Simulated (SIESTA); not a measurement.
Here is a SIESTA 5.4.2 calculation.

The input CuO.fdf:

```
SystemName                      Tenorite
SystemLabel                     CuO
NumberOfSpecies                 2
NumberOfAtoms                   4
%block ChemicalSpeciesLabel
  1  29 Cu
  2   8 O
%endblock ChemicalSpeciesLabel

LatticeConstant                 1.0 Ang
%block LatticeVectors
     2.3418500000    -1.7113000000     0.0000000000
     2.3418500000     1.7113000000     0.0000000000
    -0.8500274268     0.0000000000     5.0578693947
%endblock LatticeVectors
AtomicCoordinatesFormat         Fractional
%block AtomicCoordinatesAndAtomicSpecies
     0.5000000000     0.0000000000     0.5000000000  1  Cu
     0.0000000000     0.5000000000     0.0000000000  1  Cu
     0.4184000000     0.5816000000     0.7500000000  2  O
     0.5816000000     0.4184000000     0.2500000000  2  O
%endblock AtomicCoordinatesAndAtomicSpecies

%block kgrid.MonkhorstPack
   10   0   0  0.0
    0  10   0  0.0
    0   0   5  0.0
%endblock kgrid.MonkhorstPack
XC.Functional                   GGA
XC.Authors                      PBE
PAO.BasisSize                   DZP
PAO.EnergyShift                 0.003 Ry
Mesh.Cutoff                     800 Ry
OccupationFunction              FD
ElectronicTemperature           0.05 eV
MaxSCFIterations                120
SCF.MustConverge                false
SCF.Mixer.Method                Pulay
SCF.Mixer.Weight                0.25
SCF.Mixer.History               8
SCF.DM.Tolerance                5.0e-05
SCF.H.Tolerance                 1.0e-03 eV
WriteForces                     true
Charge.Mulliken                 end
BandLinesScale                  ReciprocalLatticeVectors
%block BandLines
    1    0.000000   0.000000   0.000000  \Gamma
   12   -0.500000  -0.500000   0.000000  Y
    4   -0.524785  -0.524785   0.327510  F
    2   -0.500000  -0.500000   0.500000  L
    4   -0.633508  -0.366492   0.500000  I
    1   -0.366492   0.366492   0.500000  I1
   12    0.000000   0.000000   0.500000  Z
   11   -0.475215  -0.475215   0.672490  F1
    1   -0.500000  -0.500000   0.000000  Y
    4   -0.612732  -0.387268   0.000000  X1
    1   -0.387268   0.387268   0.000000  X
   13    0.000000   0.000000   0.000000  \Gamma
   10   -0.500000   0.000000   0.000000  N
    1   -0.500000   0.000000   0.500000  M
   11    0.000000   0.000000   0.000000  \Gamma
%endblock BandLines
%block PAO.Basis
  Cu 5
  n=3 0 2
    2.369 0.000
  n=4 0 2
    7.268 0.000
  n=3 1 2
    2.657 0.000
  n=4 1 1
    7.268
  n=3 2 2
    4.927 0.000
%endblock PAO.Basis
```

Potentials or basis: PseudoDojo 0.4 standard (PBE files), DZP (energy shift 0.003 Ry; two zetas on semicore shells).

The run is started by

```console
$ siesta CuO.fdf > CuO.out 2>&1
```

What does it give for the band gap on the k mesh?

None (metal or under the smearing width).

Estimate the pressure.

7.0 GPa.

Predict the largest force.

0.096 eV/Å.

Levels at the corners of the path, in eV from the Fermi level:
| point | band 22 | band 23 | band 24 | band 25 | band 26 | band 27 | band 28 | band 29 |
| --- | --- | --- | --- | --- | --- | --- | --- | --- |
| Γ | -2.21 | -2.13 | -1.65 | 0.24 | 0.95 | 1.84 | 6.17 | 8.46 |
| Y | -2.11 | -1.74 | -1.15 | -0.57 | 1.08 | 3.46 | 8.55 | 8.98 |
| F | -1.82 | -1.33 | -1.26 | -0.63 | 0.17 | 4.40 | 6.54 | 10.01 |
| L | -1.63 | -1.22 | -1.22 | -0.45 | -0.45 | 5.43 | 5.43 | 10.13 |
| I | -1.78 | -1.42 | -1.42 | -0.31 | -0.31 | 6.07 | 6.07 | 10.06 |
| I1 | -1.78 | -1.42 | -1.42 | -0.31 | -0.31 | 6.07 | 6.07 | 10.06 |
| Z | -2.21 | -1.46 | -1.46 | 0.24 | 0.24 | 4.06 | 4.06 | 12.53 |
| F1 | -1.82 | -1.33 | -1.26 | -0.63 | 0.17 | 4.40 | 6.54 | 10.01 |
| Y | -2.11 | -1.74 | -1.15 | -0.57 | 1.08 | 3.46 | 8.55 | 8.98 |
| X1 | -2.00 | -1.43 | -1.27 | -1.23 | 0.90 | 5.00 | 7.59 | 9.08 |
| X | -2.00 | -1.43 | -1.27 | -1.23 | 0.90 | 5.00 | 7.59 | 9.08 |
| Γ | -2.21 | -2.13 | -1.65 | 0.24 | 0.95 | 1.84 | 6.17 | 8.46 |
| N | -1.56 | -1.47 | -1.36 | -0.01 | 0.26 | 5.11 | 6.63 | 7.26 |
| M | -2.14 | -1.71 | -1.55 | -0.06 | 0.76 | 5.27 | 7.05 | 8.40 |
| Γ | -2.21 | -2.13 | -1.65 | 0.24 | 0.95 | 1.84 | 6.17 | 8.46 |

Caveat: short orbitals over semicore shells can move pressures by several GPa; the basis of atomic orbitals isn't converged, which shifts pressures, moduli and gaps; the run has no spin polarisation; semilocal functionals often make such compounds metallic where correlation or magnetic order opens a gap, which also shifts bond lengths. With open d or f shells a metallic result of PBE can be an artefact of self-interaction; +U or a hybrid may open a gap.

Cost: a run of the PBE band structure behind this (4 atoms in its input) needed 2.7 min of wall time on one thread of Intel Xeon at 2.5 GHz (Skylake/Cascade Lake). The host was shared with other jobs.
